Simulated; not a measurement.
The system is ScS.

```
Sc S
1.0
     0.00000    2.58300    2.58300
     2.58300    0.00000    2.58300
     2.58300    2.58300    0.00000
Sc S
1 1
Direct
  0.50000 0.50000 0.50000
  0.00000 0.00000 0.00000
```

Base run:

```yaml
Program: an electronic-structure code
Functional: PBE
Potentials_or_basis: all-electron LAPW, scalar-relativistic
Cutoff: 221 eV (chosen from the basis error)
Basis_error_allowed: 0.001 eV/atom
k_mesh: 9 × 9 × 9
Occupations: gaussian, width 0.018 eV
Spin: no spin polarisation
```

Its results: band gap on the k mesh none (metal or under the smearing width); pressure 3.1 GPa.

Task: The run is repeated on the same cell with these changes: functional from PBE to LDA; occupations from gaussian, width 0.018 eV to gaussian, width 0.02 eV. What comes out?

Result: Band gap on the k mesh none (metal or under the smearing width); pressure -4.4 GPa.

Wall-clock times with 2 atoms in the input: LDA single point, 4.9 s; PBE single point, 5.1 s. They ran on one thread of Arm Neoverse V1. The times give a sense of scale, and aren't a controlled comparison. The hosts were shared, so the times are rough. The program was a development build.
